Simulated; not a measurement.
# Structures of TlNiF₃: which is lowest?

Plane-wave DFT with scalar-relativistic PAW potentials, cutoff 420 eV, Γ-centred meshes chosen by cell and gap, Gaussian smearing with energies taken to zero width. Every cell was relaxed (cell and atoms) in a run of its own, within the symmetry of its start. Functional: PBE.

Relaxed structures (starts from databases or built by putting these elements on another compound's sites):
A. Pm-3m, 5 atoms in the computed cell, a = 4.160 Å; sites (symmetry × multiplicity) Tl m-3m × 1, Ni m-3m × 1, F 4/mm.m × 3; start: database
B. P6_3/mmc, 10 atoms in the computed cell, a = 6.049 Å, c = 5.303 Å; sites (symmetry × multiplicity) Tl -6m2 × 2, Ni -3m. × 2, F mm2 × 6; start: built

Rank them by energy. Could pressure change the order?

| structure | group | E − E(lowest) (meV/atom) | V (Å³/atom) | gap on mesh (eV) |
| --- | --- | --- | --- | --- |
| B | P6_3/mmc | 0.0 | 16.80 | 1.39 |
| A | Pm-3m | 20.6 | 14.39 | 0.70 |

B is lowest, 21 meV/atom under A. A is denser by 2.41 Å³/atom, so pressure favours it: ΔE/ΔV, with ΔE in eV and 1 eV/Å³ = 160.2 GPa, gives about 1.4 GPa for equal enthalpy if both cells were rigid, a rough figure since the two compress differently. Other structures may lie lower than all of these, and vibrations aren't counted.

Spin-orbit coupling is left out, which matters for the bands of heavy elements. Moments started parallel, and an antiferromagnetic order may lie lower. For Tl, Pb and Bi spin-orbit coupling shifts energies too. Magnetic cells started from one order each; another order can shift an energy by tens of meV per atom.

Run times: of two timed runs behind this (PBE cell relaxation; inputs of 5 to 10 atoms), the shorter took 3.3 min of wall time and the longer 5 min, on one thread of Arm Neoverse V2 or Intel Xeon at 2.5 GHz (Skylake/Cascade Lake). Launch command: `dft run input.yaml --threads 1 --pin off --max-ram 2560MiB --backend cpu --events-out ev --progress --plain --runs-dir out`. The hosts were shared, so the times are rough. The program was a development build.
